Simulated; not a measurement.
The system is SbAs.

```
CELL_PARAMETERS angstrom
2.03271 1.17359 3.71659
-2.03271 1.17359 3.71659
0.00000 -2.34718 3.71659
ATOMIC_POSITIONS crystal
Sb 0.77090 0.77090 0.77090
As 0.22910 0.22910 0.22910
```

The cell is a database's computed one.

Base run:

- Program: an electronic-structure code
- Functional: PBEsol
- Potentials or basis: all-electron LAPW, scalar-relativistic
- Cutoff: 251 eV
- Density cutoff: 1004 eV
- Basis error allowed: 0.001 eV/atom
- k mesh: 8 × 8 × 8
- Occupations: fermi-dirac, width 0.05 eV
- Spin: no spin polarisation

Its results: pressure -1.7 GPa; largest force 0.099 eV/Å.

Q: The run is repeated on the same cell with these changes: functional from PBEsol to r2SCAN. What comes out?

A: Pressure -0.2 GPa; largest force 0.067 eV/Å.

Not every run made on this cell is shown here.

Of two timed runs behind this (inputs of 2 atoms), the shorter took 32 s of wall time and the longer 35 s, on one thread of Arm Neoverse V1 or Arm Neoverse V2. The hosts were shared with other jobs. The program was a development build.
